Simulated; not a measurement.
## Debugging a calculation of TiSi

Someone meant to compute TiSi with PBE, plane waves and PAW and wrote this input.

```yaml
crystal:
  lattice:
    - [3.798949, 0.0, 0.0]
    - [0.0, 1.806697, 2.139481]
    - [0.0, -1.806697, 2.139481]
  atoms:
    - { symbol: Ti, position: [-0.0593694118, -0.0086581126, 0.035699694] }
    - { symbol: Si, position: [0.5156686579, 0.6044503329, 0.4922623771] }
basis:
  ecutwfc: 420
kpoints:
  mp_grid: { grid: [6, 8, 8] }
hamiltonian:
  xc: pbe
scf:
  occupations: { method: gaussian, width: 0.1 }
output:
  forces: true
  stress: true
  eigenvalues: true
relax:
  adjacent_minimum: "off"
  f_tol: 0.005
  max_steps: 3
  cell: { stress_tol: 0.05 }
```

Command:

```bash
dft run input.yaml --threads 1 --pin off --max-ram 2560MiB --backend cpu --events-out ev --progress --plain --runs-dir out
```

From the log (HF is the Harris–Foulkes energy, dr2 the density residual in eV):

```text
SCF iter   3: HF=-3135.843129 eV  Δρ=6.93e-4  dr2=2.43e-4
SCF iter   4: HF=-3135.843048 eV  Δρ=1.44e-4  dr2=5.87e-6
   ...
SCF 1 converged in 6 iterations: F = -3135.843058 eV  dr2 = 1.84e-8
relax step   1: F+E_penalty+E_count = -3135.84305836 eV  Δ(F+E_penalty+E_count) = +0.000e0 eV  max|allowed force component| = 3.176e0 eV/Å  Δτ_max = 0.0000 Å  P = +10.883 GPa  Ω = 29.369 Å³  (6 SCF iters, dr2 threshold 1.00e-7 eV, accepted)
Crystal: 2 atoms, lattice volume = 28.187 Å³
Basis set: ecut = 420 eV, 547 PW (Γ), exchange–correlation on 54×40×40 points (8 copies of the dense FFT grid, shifted against one another)
Initial density: handed on by an earlier stage of this run
SCF 2 converged in 6 iterations: F = -3136.377192 eV  dr2 = 8.34e-8
relax step   2: F+E_penalty+E_count = -3136.37719222 eV  Δ(F+E_penalty+E_count) = -5.341e-1 eV  max|allowed force component| = 8.527e-1 eV/Å  Δτ_max = 0.1464 Å  P = +8.729 GPa  Ω = 28.187 Å³  energy of the carried Pulay correction = +2.097e-4 eV  (6 SCF iters, dr2 threshold 2.00e-7 eV, accepted)
Crystal: 2 atoms, lattice volume = 29.516 Å³
Basis set: ecut = 420 eV, 577 PW (Γ), exchange–correlation on 54×40×40 points (8 copies of the dense FFT grid, shifted against one another)
SCF iter   6: HF=-3136.507535 eV  Δρ=9.54e-6  dr2=1.25e-8
SCF iter   7: HF=-3136.507535 eV  Δρ=1.13e-6  dr2=1.97e-10
SCF iter   8: F=-3136.507535 eV  HF=-3136.507535 eV  Δρ=2.89e-7  dr2=1.16e-11
SCF 3 converged in 8 iterations: F = -3136.507535 eV  dr2 = 1.16e-11
relax step   3: F+E_penalty+E_count = -3136.50753507 eV  Δ(F+E_penalty+E_count) = -1.303e-1 eV  max|allowed force component| = 4.489e-1 eV/Å  Δτ_max = 0.0224 Å  P = -0.007 GPa  Ω = 29.516 Å³  energy of the carried Pulay correction = -2.552e-5 eV  (8 SCF iters, accepted)
Step failed. What follows is not a result of the run: it is the report of the last solve that finished, which converged after 8 SCF iterations.
Free energy (F): -3136.507535 eV
E sigma→0 (E₀):  -3136.504071 eV
Entropy (-TS):   -0.006928 eV (-3.464 meV/atom)
Fermi energy:    13.203833 eV
--- Forces (eV/Å), atoms counted from 1 ---
  atom   1  Ti     0.44893483     0.33471426     0.06377400
  atom   2  Si    -0.44893542    -0.33471415    -0.06377397
--- Stress (GPa, compression-positive) ---
        1.126775       1.190642       0.846425
        1.190642       0.800352      -0.243754
        0.846425      -0.243754      -2.030536
  P = ⅓ Tr σ = -0.0345 GPa (-0.345 kbar)
```

Question: Which fault does the input hold?
A. Starting moments without spin polarisation
B. A relaxation cut at too few steps
C. No spin polarisation on a magnet
D. A smearing wider than the gap allows
E. Lattice vectors converted from bohr twice

Answer: B. Forces or stress still stood over their tolerances at the last step allowed. The cure is more steps.

Mended input, as a difference:

```diff
 relax:
-  max_steps: 3
+  max_steps: 100
```

With the mended input the run converges and gives no gap, a pressure of -0.01 GPa.

The mended run took 89 s on 1 thread of Arm Neoverse V1, on a shared host, peak memory 0.39 GiB.